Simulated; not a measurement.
# YTe (Fm-3m): reference runs

Reference runs on YTe: the cell as given and a disturbed copy.

Everything below comes from runs of the program. Logs are shortened: lines on timing, memory, paths and dates and some standing lists are left out, and cuts for length are marked.

## Step 1: The crystal as given

It takes space group Fm-3m (No. 225, cubic). The conventional cell has a = 6.080 Å, b = 6.080 Å, c = 6.080 Å, α = 90.00°, β = 90.00°, γ = 90.00°. Te (site symmetry m-3m) has 6 Y at 3.04 Å as nearest neighbours. Y (site symmetry m-3m) has 6 Te at 3.04 Å as nearest neighbours.

## Step 2: Single point, PBEsol

input.yaml

```yaml
crystal:
  lattice:
    - [0.0, 3.04, 3.04]
    - [3.04, 0.0, 3.04]
    - [3.04, 3.04, 0.0]
  atoms:
    - { symbol: Te, position: [0.0, 0.0, 0.0] }
    - { symbol: "Y", position: [0.5, 0.5, 0.5] }
kpoints:
  mp_grid: { grid: [8, 8, 8] }
scf:
  occupations: { method: fermi_dirac, width: 0.05 }
hamiltonian:
  xc: pbesol
  pseudopotentials: { kind: all_electron, lapw: { basis_error: 0.001 } }
output:
  forces: true
  stress: true
  eigenvalues: true
  populations: true
```

Potentials or basis: all-electron LAPW, scalar-relativistic.

Run with:

```console
> dft run input.yaml --threads 1 --pin off --max-ram 3072MiB --backend cpu --events-out ev --progress --plain --runs-dir out
```

Standard output:

```text
Warning: RAYON_NUM_THREADS=1 ignored (pool sized by the plan → 1); use --threads N
Te: projections on atomic orbitals take those of the free atom 1s2 2s2 2p6 3s2 3p6 3d10 4s2 4p6 4d10 5s2 5p4, of charge +0.00 (hamiltonian.pseudopotentials.projection_atoms)
Y: projections on atomic orbitals take those of the free atom 1s2 2s2 2p6 3s2 3p6 3d10 4s2 4p6 4d1 5s2, of charge +0.00 (hamiltonian.pseudopotentials.projection_atoms)
LAPW: plane waves up to 7.022 Å⁻¹, error target 1.0e-3 eV per atom; small_component_spin mean_spin; Y in spheres of 1.489 Å, 27 of its electrons in bands, Dirac shells []; Te in spheres of 1.551 Å, 24 of its electrons in bands, Dirac shells [] (how accurate: hamiltonian.pseudopotentials.lapw.basis_error, Limitations)
Engine: dft, x86_64-unknown-linux-gnu
Pseudopotentials: kind: all_electron
Pseudopotential: Te, LAPW, valence charge 24, lapw/all_electron/scalar/gaussian/Te, Koelling and Harmon's equation, gaussian nucleus
Pseudopotential: Y, LAPW, valence charge 27, lapw/all_electron/scalar/gaussian/Y, Koelling and Harmon's equation, gaussian nucleus
Functional definition: PBEsol
  exchange = pbesol_x
  correlation = pbesol_c
Crystal: 2 atoms, lattice volume = 56.189 Å³
Basis set: ecut = 187.86917518379107 eV, 331 PW (Γ), exchange–correlation at level 2
Bands: 31, of which v1, the nominal top of the filled ones, is band 26 counted from 1 (25 counted from 0)
Symmetry: 48 space group operations
Space group: Fm-3m (ITA 225), of the structure as read, at distance tolerance 3.8e-5 Å
k-points: 29 of 512
Non-local potential: Te, projectors of the file, none
Non-local potential: Y, projectors of the file, none
Initial density: superposition of atomic densities (chi_scale 0.1, normalization cell, long waves kept (reshape's long-wave potential 0.00 eV rms))
Initial wavefunctions: plane waves of lowest kinetic energy (no species holds an atomic orbital)
Functional: x = pbesol(κ = 0.804, μ = 0.12345679012345678), c = pbesol(β = 0.046)
iter 1 solved again at ethr=2.29e-4 eV; its pass at ethr=1.00e-1 eV (dr2=1.17e-1 eV) is discarded
SCF iter   1: F=—  HF=-276874.467146 eV  |F-HF|=—  |Δ(HF+E_count)|=         —  Δρ=1.02e-2  dr2=1.17e-1  ethr=2.29e-4  ⟨swp⟩=2.9  Hψ=5618  notcnv=0
preconditioner: auto → Kerker (q_TF=auto, 2.685 Å⁻¹)  [metal: Δε(μ)=0.033 eV  Ē_g=8.237 eV  σ=0.050 eV  W_gap=0.16  n_scr=14 (ndim 8)  ℏωp=14.9 eV  f_vac=0.000  D(μ)=1.86/eV (n_scr^D=14)]
SCF iter   2: F=—  HF=-276874.451473 eV  |F-HF|=—  |Δ(HF+E_count)|=   1.57e-2  Δρ=7.89e-3  dr2=7.71e-2  ethr=2.29e-4  ⟨swp⟩=2.0  Hψ=2724  notcnv=0
SCF iter   3: F=—  HF=-276874.442456 eV  |F-HF|=—  |Δ(HF+E_count)|=   9.02e-3  Δρ=3.07e-3  dr2=1.29e-2  ethr=1.51e-4  ⟨swp⟩=2.0  Hψ=2737  notcnv=0
SCF iter   4: F=—  HF=-276874.441483 eV  |F-HF|=—  |Δ(HF+E_count)|=   9.74e-4  Δρ=1.94e-3  dr2=5.57e-3  ethr=2.53e-5  ⟨swp⟩=2.0  Hψ=2724  notcnv=0
iter 5 solved again at ethr=1.38e-7 eV; its pass at ethr=1.09e-5 eV (dr2=7.04e-5 eV) is discarded
SCF iter   5: F=—  HF=-276874.440895 eV  |F-HF|=—  |Δ(HF+E_count)|=         —  Δρ=4.11e-4  dr2=7.04e-5  ethr=1.38e-7  ⟨swp⟩=2.0  Hψ=4585  notcnv=0
the basis was enlarged: its passes take 113.0 KiB over the memory plan, 1 of 1 planned eigensolver slots
SCF iter   6: F=—  HF=-276874.440806 eV  |F-HF|=—  |Δ(HF+E_count)|=   8.92e-5  Δρ=2.12e-4  dr2=4.06e-5  ethr=1.38e-7  ⟨swp⟩=2.1  Hψ=2728  notcnv=0
SCF iter   7: F=—  HF=-276874.440796 eV  |F-HF|=—  |Δ(HF+E_count)|=   9.37e-6  Δρ=1.04e-4  dr2=7.31e-6  ethr=7.95e-8  ⟨swp⟩=2.0  Hψ=2724  notcnv=0
SCF iter   8: F=-276874.440797 eV  HF=-276874.440796 eV  |F-HF|=1.33e-8  |Δ(HF+E_count)|=   2.04e-7  Δρ=1.23e-5  dr2=6.98e-8  ethr=1.43e-8  ⟨swp⟩=2.0  Hψ=2724  notcnv=0
SCF 1 converged in 8 iterations: F = -276874.440797 eV  dr2 = 6.98e-8
SCF converged after 8 iterations
Free energy (F): -276874.440797 eV
Harris-Foulkes:  -276874.440796 eV  (|F-HF|=1.33e-8)
Internal energy: -276874.426334 eV  (E = F + TS)
E sigma→0 (E₀):  -276874.433565 eV
Entropy (-TS):   -0.014463 eV (-7.231 meV/atom)
Fermi energy:    14.357564 eV
--- Per-component energies (eV) ---
  E_band       = -4067.602737
  E_kinetic    = 290095.577382
  E_xc         = -7645.011509
  E_electrostatic = -559324.992207  (all electrons and nuclei)
  E_smearing   = -0.014463  (= −TS)
  E_closure    = 0.000000  (closes the sum)
  E_atoms      = -276863.213473  (free atoms, spherical and without spin; not in F)
  Σ components = -276874.440797   (vs F -276874.440797, Δ=0.00e0)
  Basis errors (estimates in eV, not in F): energy 3.1e-4 per atom: plane waves 2.7e-4 (1.5e-4 summed), levels above the bands 6.3e-48, relativity 7.3e-9, radial functions 4.3e-5, core shells 3.7e-7; eigenvalues (radial functions only) 1.5e-6; not estimated: angular momenta, meshes, grids; target (lapw.basis_error) 1.0e-3; muffin-tin radii Y 1.489 Å, Te 1.551 Å
--- Forces (eV/Å), atoms counted from 1 ---
  atom   1  Te    -0.00000000     0.00000000     0.00000000
  atom   2  Y      0.00000000    -0.00000000     0.00000000
  max |Σ_I F_I| component: 3.02e-30 eV/Å
--- Stress (GPa, compression-positive) ---
        0.059775      -0.000000       0.000000
       -0.000000       0.059775      -0.000000
        0.000000      -0.000000       0.059775
  P = ⅓ Tr σ = 0.0598 GPa (0.598 kbar)
--- Band table (eV; the first three rows and the last of 29) ---
  k-point 0: bands = ["-267.5120", "-267.5120", "-267.5120", "-145.8497", "-132.3814", "-132.3814", "-132.3802", "-132.3802", "-132.3802", "-95.9567", "-95.9567", "-95.9567", "-29.2682", "-23.4363", "-23.4363", "-23.4074", "-23.4074", "-23.4074", "-9.2926", "-9.2926", "-9.2926", "1.0675", "12.1812", "12.1812", "12.1812", "14.0904", "14.0904", "14.0904", "14.7160", "14.7160", "15.8555"]
  k-point 1: bands = ["-267.5120", "-267.5120", "-267.5120", "-145.8497", "-132.3814", "-132.3814", "-132.3802", "-132.3802", "-132.3802", "-95.9567", "-95.9567", "-95.9567", "-29.2672", "-23.4364", "-23.4364", "-23.4074", "-23.4073", "-23.4073", "-9.3152", "-9.2930", "-9.2930", "1.2096", "11.1485", "11.6590", "11.6590", "14.3202", "14.3377", "14.3377", "15.4546", "15.4546", "16.7843"]
  k-point 2: bands = ["-267.5120", "-267.5120", "-267.5120", "-145.8497", "-132.3814", "-132.3814", "-132.3802", "-132.3802", "-132.3802", "-95.9567", "-95.9567", "-95.9567", "-29.2647", "-23.4366", "-23.4366", "-23.4072", "-23.4068", "-23.4068", "-9.3688", "-9.2938", "-9.2938", "1.5831", "9.6132", "10.8946", "10.8946", "14.5767", "14.9035", "14.9035", "16.9658", "16.9658", "18.1698"]
  k-point 28: bands = ["-267.5120", "-267.5120", "-267.5120", "-145.8497", "-132.3814", "-132.3814", "-132.3802", "-132.3802", "-132.3802", "-95.9567", "-95.9567", "-95.9567", "-29.2601", "-23.4362", "-23.4336", "-23.4066", "-23.4066", "-23.4051", "-9.3706", "-9.3706", "-9.3401", "2.0856", "9.6992", "9.6992", "9.7603", "15.1709", "15.1709", "15.8650", "16.9680", "17.0517", "20.4847"]
--- Löwdin populations: 2 sites ---
  site symbol       q [e]
     0     Te     52.0893
     1      Y     38.8279
  spilling = 0.000911 (of n_electrons = 91.000000)
```

Wall time 10 s (1 thread of AMD EPYC 7R13 (Zen 3), shared host); peak memory 0.34 GiB.

Results:

```yaml
Free_energy: -276874.4408 eV
Pressure: 0.1 GPa
Band_gap_on_the_k_mesh: none (metal or under the smearing width)
```

Levels at points of the mesh, in eV from the Fermi level:
| k point | band 23 | band 24 | band 25 | band 26 | band 27 | band 28 | band 29 | band 30 |
| --- | --- | --- | --- | --- | --- | --- | --- | --- |
| (0.00, 0.00, 0.00) | -2.18 | -2.18 | -2.18 | -0.27 | -0.27 | -0.27 | 0.36 | 0.36 |
| (0.00, 0.00, -0.50) | -6.38 | -4.17 | -4.17 | 1.57 | 1.81 | 1.81 | 1.96 | 4.61 |
| (0.00, -0.50, -0.50) | -5.14 | -3.32 | -3.32 | -1.95 | 1.29 | 1.52 | 2.61 | 2.61 |

## Step 3: Single point, PBEsol (atoms moved at random, drawn with an rms of 0.05 Å)

input.yaml: that of step 2 with these lines changed.

```diff
@@ -6,4 +6,4 @@
   atoms:
-    - { symbol: Te, position: [0.0, 0.0, 0.0] }
-    - { symbol: "Y", position: [0.5, 0.5, 0.5] }
+    - { symbol: Te, position: [0.013979, -0.003797, -0.015872] }
+    - { symbol: "Y", position: [0.490018, 0.499889, 0.511607] }
 kpoints:
```

Potentials or basis: all-electron LAPW, scalar-relativistic.

Run with:

```console
> dft run input.yaml --threads 1 --pin off --max-ram 3072MiB --backend cpu --events-out ev --progress --plain --runs-dir out
```

It took 83 s on 1 thread of AMD EPYC 7R13 (Zen 3), shared host; peak memory 0.75 GiB.

Results (log left out):

| Quantity | Value |
| --- | --- |
| Free energy | -276874.4015 eV |
| Pressure | 0.4 GPa |
| Largest force | 0.693 eV/Å |
| Band gap on the k mesh | none (metal or under the smearing width) |

Forces in eV/Å, atoms in the order of the input:
```
Te   0.582  0.063 -0.370
Y   -0.582 -0.063  0.370
```

Stress tensor (GPa, compression positive):
```
 0.89 -0.02  0.13
-0.02  0.01  0.01
 0.13  0.01  0.37
```

Levels at points of the mesh, in eV from the Fermi level:
| k point | band 22 | band 23 | band 24 | band 25 | band 26 | band 27 | band 28 | band 29 | band 30 | band 31 |
| --- | --- | --- | --- | --- | --- | --- | --- | --- | --- | --- |
| (0.00, 0.00, 0.00) | -13.28 | -2.24 | -2.23 | -2.23 | -0.26 | -0.20 | -0.18 | 0.40 | 0.45 | 1.50 |
| (0.00, 0.00, -0.50) | -12.13 | -6.37 | -4.17 | -4.16 | 1.55 | 1.80 | 1.82 | 1.98 | 4.58 | 4.61 |
| (0.00, -0.50, 0.00) | -12.13 | -6.37 | -4.15 | -4.13 | 1.51 | 1.80 | 1.83 | 1.95 | 4.50 | 4.53 |
| (0.00, -0.50, -0.50) | -12.45 | -5.13 | -3.34 | -3.32 | -1.91 | 1.32 | 1.52 | 2.60 | 2.60 | 3.33 |
| (-0.50, 0.00, 0.00) | -12.13 | -6.37 | -4.16 | -4.15 | 1.54 | 1.80 | 1.83 | 1.97 | 4.56 | 4.59 |
| (-0.50, 0.00, -0.50) | -12.45 | -5.14 | -3.39 | -3.33 | -1.85 | 1.32 | 1.52 | 2.60 | 2.61 | 3.35 |
| (-0.50, -0.50, 0.00) | -12.45 | -5.13 | -3.38 | -3.32 | -1.87 | 1.32 | 1.52 | 2.60 | 2.61 | 3.34 |
| (-0.50, -0.50, -0.50) | -12.13 | -6.37 | -4.15 | -4.14 | 1.51 | 1.80 | 1.83 | 1.95 | 4.51 | 4.53 |

The run has no spin-orbit coupling, so splittings on Te are missing.
